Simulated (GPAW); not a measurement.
# NbB2 (P6/mmm) in GPAW: reference runs, part 2 of 2

GPAW 26.7.0.

### Step 3. Single point, PBEsol (atoms moved at random, drawn with an rms of 0.05 Å)

The input, run.py:

```python
from ase import Atoms
from ase.dft.bandgap import bandgap
from ase.io import write
from ase.units import GPa
from gpaw import GPAW, PW, setup_paths

setup_paths.insert(0, '.')

atoms = Atoms(['Nb', 'B', 'B'],
              cell=[[3.086, 0.0, 0.0],
                    [-1.543, 2.6725543961, 0.0],
                    [0.0, 0.0, 3.306]],
              scaled_positions=[[-0.001893, -0.005831, 0.010435],
                                [0.660358, 0.330092, 0.494811],
                                [0.340396, 0.655526, 0.518055]],
              pbc=True)

calc = GPAW(mode=PW(800),
            xc='PBEsol',
            kpts={'size': (10, 10, 8), 'gamma': True},
            occupations={'name': 'fermi-dirac', 'width': 0.05},
            nbands=21,
            convergence={'density': 1e-05, 'energy': 1e-05},
            maxiter=150,
            txt='gpaw.txt')
atoms.calc = calc
energy = atoms.get_potential_energy()
forces = atoms.get_forces()
stress = atoms.get_stress()
calc.write('gs.gpw')
write('result.traj', atoms)
print(f'Energy: {energy:.6f} eV')
print('Forces (eV/A):')
print(forces.round(4))
print('Stress (GPa):', (stress / GPa).round(3))
print('Fermi level:', round(calc.get_fermi_level(), 4), 'eV')
print(f'Gap: {bandgap(calc)[0]:.4f} eV, direct: {bandgap(calc, direct=True)[0]:.4f} eV')
```

Potentials or basis: PAW data sets generated in the run's folder for this functional, pw.

Command:

```
gpaw-setup -f PBEsol B Nb
OMP_NUM_THREADS=1 python run.py
```

gpaw.txt:

```text
__  _  _
 | _ |_)|_||  |
 |__||  | ||/\| - 26.7.0

Input parameters:
  mode=PW(ecut=800.0),
  convergence={'density': 1e-05, 'energy': 1e-05},
  kpts=MonkhorstPack(size=(10, 10, 8), gamma=True),
  maxiter=150,
  nbands=21,
  occupations=Occupations(name='fermi-dirac', width=0.05),
  xc=XC(name='PBEsol')

Diagonalizing LCAO Hamiltonian
Converting LCAO to pw mode

         B
            B

       Nb

Atoms  # Å, Bohr magnetons
|   | symbol |        x |         y |        z |    initial magnetic moments |
|---|--------|----------|-----------|----------|-----------------------------|
| 0 |     Nb | 0.003155 | -0.015584 | 0.034498 | ( 0.0000,  0.0000,  0.0000) |
| 1 |      B | 1.528533 |  0.882189 | 1.635845 | ( 0.0000,  0.0000,  0.0000) |
| 2 |      B | 0.038985 |  1.751929 | 1.712690 | ( 0.0000,  0.0000,  0.0000) |

Unit cell  # Å
| periodic |         x |        y |        z |  lengths |     angles |
|----------|-----------|----------|----------|----------|------------|
|      yes |  3.086000 | 0.000000 | 0.000000 | 3.086000 |  90.000000 |
|      yes | -1.543000 | 2.672554 | 0.000000 | 3.086000 |  90.000000 |
|      yes |  0.000000 | 0.000000 | 3.306000 | 3.306000 | 120.000000 |

Number of symmetries: 1
Symmetry operations  # r_c * U_cc + t_c -> r_c
|   | kind |            matrix            |
|---|------|------------------------------|
| 0 |  E   |  1, 0, 0,  0, 1, 0,  0, 0, 1 |

BZ-sampling:
  Number of BZ points: 800
  Number of IBZ points: 404

  Monkhorst-Pack size: [10, 10, 8]
  Monkhorst-Pack shift: [0.05, 0.05, 0.0625]

K-points  # in reciprocal-cell coordinates
|     |                                coordinates |     weight |
[... 118 lines left out ...]
- Maximum [total energy] change in last 3 cyles: 1e-05 eV / valence electron
- Maximum integral of absolute [eigenst]ate change: 4e-08 eV^2 / valence electron
maximum number of iterations: 150

SCF iterations
|iter     | |      energy | eigst |  dens |
|---------|-|-------------|-------|-------|
|iter:   1| |  -31.108184 | +0.22 |       |
|iter:   2| |  -30.119143 | -2.21 | -0.79 |
|iter:   3| |  -27.637602 | -1.04 | -0.86 |
|iter:   4| |  -27.630756 | -3.04 | -1.69 |
|iter:   5| |  -27.633703 | -3.68 | -1.98 |
|iter:   6| |  -27.633774 | -4.89 | -2.74 |
|iter:   7| |  -27.633769c| -6.16 | -3.45 |
|iter:   8| |  -27.633770c| -7.68c| -4.14 |
|iter:   9| |  -27.633770c| -7.88c| -4.83 |
|iter:  10| |  -27.633770c| -8.65c| -5.55c|

Converged in 10 steps
Energy contributions relative to reference atoms: (reference = -105180.326690)

Energy contributions:
  Kinetic:          15.101444
  Coulomb:         -16.834279
  Zero:             -0.117036
  External:          0.000000
  Xc:              -25.779647
  Entropy:          -0.008504
  Spinorbit:         0.000000
  ----------------------------
  Free energy:     -27.638022
  Extrapolated:    -27.633770

dipole moment: (5.722909, 9.546336, -11.627890)  # |e|*Ang

Fermi level: 14.003
Eigenvalues  # (at kpt = [0.000, 0.000, 0.000])
| band index |      eig [eV] | occ [0-2] |
|------------|---------------|-----------|
|          0 |       -41.648 |     2.000 |
|          1 |       -17.912 |     2.000 |
|          2 |       -17.448 |     2.000 |
|          3 |       -17.413 |     2.000 |
|          4 |        -0.330 |     2.000 |
|          5 |         9.458 |     2.000 |
[... 9 lines left out ...]
|         15 |        18.927 |     0.000 |
|         16 |        21.540 |     0.000 |
|        ... |               |           |
|         20 |        33.685 |     0.000 |

No gap
No difference between direct/indirect transitions

Forces  # eV/Ang
|        x |        y |        z |
|----------|----------|----------|
|  0.10329 | -0.03919 | -0.20140 |  # Nb   0
|  0.68415 | -0.30055 |  0.55763 |  # B    1
| -0.78744 |  0.33974 | -0.35625 |  # B    2

Stress tensor  # eV/Ang^3
|         x |         y |         z |
|-----------|-----------|-----------|
| -0.005398 |  0.001793 | -0.000588 |
|  0.001793 | -0.003130 |  0.000175 |
| -0.000588 |  0.000175 |  0.011260 |

# Writing to gs.gpw (mode='')
```

What came out:

- Free energy: -27.6380 eV
- Pressure: -0.1 GPa
- Largest force: 0.932 eV/Å
- Band gap on the k mesh: none (metal or under the smearing width)

Forces in eV/Å, atoms in the order of the input:
```
Nb   0.103 -0.039 -0.201
B    0.684 -0.301  0.558
B   -0.787  0.340 -0.356
```

Stress tensor (GPa, compression positive):
```
 0.86 -0.29  0.09
-0.29  0.50 -0.03
 0.09 -0.03 -1.80
```

### Step 4. Equation of state, PBEsol

The input, run.py:

```python
from ase import Atoms
from ase.eos import EquationOfState
from ase.io import Trajectory
from ase.units import GPa
from gpaw import GPAW, PW, setup_paths

setup_paths.insert(0, '.')

atoms = Atoms(['Nb', 'B', 'B'],
              cell=[[3.086, 0.0, 0.0],
                    [-1.543, 2.6725543961, 0.0],
                    [0.0, 0.0, 3.306]],
              scaled_positions=[[0.0, 0.0, 0.0],
                                [0.6666666667, 0.3333333333, 0.5],
                                [0.3333333333, 0.6666666667, 0.5]],
              pbc=True)

traj = Trajectory('eos.traj', 'w')
volumes, energies = [], []
for x in [0.94, 0.96, 0.98, 1.0, 1.02, 1.04, 1.06]:
    a = atoms.copy()
    a.set_cell(atoms.cell * x**(1 / 3), scale_atoms=True)
    calc = GPAW(mode=PW(800),
                xc='PBEsol',
                kpts={'size': (10, 10, 8), 'gamma': True},
                occupations={'name': 'fermi-dirac', 'width': 0.05},
                nbands=21,
                convergence={'density': 1e-05, 'energy': 1e-05},
                maxiter=150,
                txt=f'eos-{x:.2f}.txt')
    a.calc = calc
    energies.append(a.get_potential_energy(force_consistent=True))
    volumes.append(a.get_volume())
    p = -a.get_stress()[:3].mean() / GPa
    calc.write(f'eos-{x:.2f}.gpw')
    traj.write(a)
    print(f'{x:.2f} {volumes[-1]:10.4f} A^3 {energies[-1]:14.6f} eV {p:9.3f} GPa', flush=True)

v0, e0, B = EquationOfState(volumes, energies, eos='birchmurnaghan').fit()
print(f'V0 = {v0:.4f} A^3, E0 = {e0:.6f} eV, B0 = {B / GPa:.2f} GPa')
```

Potentials or basis: PAW data sets generated in the run's folder for this functional, pw.

Command:

```
gpaw-setup -f PBEsol B Nb
OMP_NUM_THREADS=1 python run.py
```

The log of the run:

```text
__  _  _
 | _ |_)|_||  |
 |__||  | ||/\| - 26.7.0

Input parameters:
  mode=PW(ecut=800.0),
  convergence={'density': 1e-05, 'energy': 1e-05},
  kpts=MonkhorstPack(size=(10, 10, 8), gamma=True),
  maxiter=150,
  nbands=21,
  occupations=Occupations(name='fermi-dirac', width=0.05),
  xc=XC(name='PBEsol')

Diagonalizing LCAO Hamiltonian
Converting LCAO to pw mode

         B  B

       Nb

Atoms  # Å, Bohr magnetons
|   | symbol |         x |        y |        z |    initial magnetic moments |
|---|--------|-----------|----------|----------|-----------------------------|
| 0 |     Nb |  0.000000 | 0.000000 | 0.000000 | ( 0.0000,  0.0000,  0.0000) |
| 1 |      B |  1.511501 | 0.872666 | 1.619256 | ( 0.0000,  0.0000,  0.0000) |
| 2 |      B | -0.000000 | 1.745331 | 1.619256 | ( 0.0000,  0.0000,  0.0000) |

Unit cell  # Å
| periodic |         x |        y |        z |  lengths |     angles |
|----------|-----------|----------|----------|----------|------------|
|      yes |  3.023003 | 0.000000 | 0.000000 | 3.023003 |  90.000000 |
|      yes | -1.511501 | 2.617997 | 0.000000 | 3.023003 |  90.000000 |
[... 173 lines left out ...]
|iter:   9| |  -27.577735c| -7.83c| -4.89 |
|iter:  10| |  -27.577735c| -8.62c| -5.55c|

Converged in 10 steps
Energy contributions relative to reference atoms: (reference = -105180.326690)

Energy contributions:
  Kinetic:          26.636315
  Coulomb:         -25.806767
  Zero:             -0.147965
  External:          0.000000
  Xc:              -28.254544
  Entropy:          -0.009549
  Spinorbit:         0.000000
  ----------------------------
  Free energy:     -27.582509
  Extrapolated:    -27.577735

dipole moment: (-5.528094, -9.574939, -11.844379)  # |e|*Ang

Fermi level: 14.941
Eigenvalues  # (at kpt = [0.000, 0.000, 0.000])
| band index |      eig [eV] | occ [0-2] |
|------------|---------------|-----------|
|          0 |       -40.617 |     2.000 |
|          1 |       -16.910 |     2.000 |
|          2 |       -16.348 |     2.000 |
|          3 |       -16.348 |     2.000 |
|          4 |         0.242 |     2.000 |
|          5 |        10.313 |     2.000 |
[... 9 lines left out ...]
|         15 |        19.775 |     0.000 |
|         16 |        23.054 |     0.000 |
|        ... |               |           |
|         20 |        44.087 |     0.000 |

No gap
No difference between direct/indirect transitions

Stress tensor  # eV/Ang^3
|         x |         y |         z |
|-----------|-----------|-----------|
| -0.136326 |  0.000000 |  0.000000 |
|  0.000000 | -0.136326 |  0.000000 |
|  0.000000 |  0.000000 | -0.107843 |

# Writing to eos-0.94.gpw (mode='')
```

stdout:

```text
0.94    25.6303 A^3     -27.582509 eV    20.321 GPa
0.96    26.1756 A^3     -27.639164 eV    12.609 GPa
0.98    26.7209 A^3     -27.670799 eV     5.630 GPa
1.00    27.2662 A^3     -27.679807 eV    -0.686 GPa
1.02    27.8116 A^3     -27.668354 eV    -6.404 GPa
1.04    28.3569 A^3     -27.638308 eV   -11.581 GPa
1.06    28.9022 A^3     -27.591509 eV   -16.268 GPa
V0 = 27.2245 A^3, E0 = -27.679871 eV, B0 = 302.45 GPa
```

eos-0.96.txt:

```text
SCF iterations
|iter     | |      energy | eigst |  dens |
|---------|-|-------------|-------|-------|
|iter:   1| |  -31.176598 | +0.24 |       |
|iter:   2| |  -30.189201 | -2.14 | -0.79 |
|iter:   3| |  -27.636076 | -1.05 | -0.86 |
|iter:   4| |  -27.631032 | -3.04 | -1.71 |
|iter:   5| |  -27.634212 | -3.70 | -2.00 |
[... 42 lines left out ...]
|         15 |        19.339 |     0.000 |
|         16 |        22.598 |     0.000 |
|        ... |               |           |
|         20 |        43.194 |     0.000 |

No gap
No difference between direct/indirect transitions

Stress tensor  # eV/Ang^3
|         x |         y |         z |
|-----------|-----------|-----------|
| -0.086648 |  0.000000 |  0.000000 |
|  0.000000 | -0.086648 |  0.000000 |
|  0.000000 |  0.000000 | -0.062793 |

# Writing to eos-0.96.gpw (mode='')
```

Results:

- Equilibrium volume: 9.07 Å³/atom
- Bulk modulus at fixed shape and positions: 302 GPa
- Pressure derivative of the bulk modulus: 4.0

Energy against volume, from the lowest point:
```tsv
volume (Å³/atom)	energy (meV/atom)
8.543	32.43
8.725	13.55
8.907	3.00
9.089	0.00
9.271	3.82
9.452	13.83
9.634	29.43
```

Caveat: the cell was scaled at fixed shape and fractional positions, which overstates the stiffness of a crystal with free parameters, most of all of layers and chains.

### Step 5. Summary

```tsv
task	cell	gap on the mesh (eV)	pressure (GPa)
single point	as given	none	-0.7
single point	atoms moved at random, drawn with an rms of 0.05 Å	none	-0.1
equation of state	as given	-	-
```

Alike in all rows: level PBEsol; potentials or basis PAW data sets generated in the run's folder for this functional, pw; no spin polarisation; k mesh 10 × 10 × 8; cutoff (eV) 800; smearing fermi-dirac 0.05 eV.

Caveats: the cell was scaled at fixed shape and fractional positions, which overstates the stiffness of a crystal with free parameters, most of all of layers and chains (some runs).

Total energies depend on the potentials used, so only differences within one code and one set of settings carry meaning.
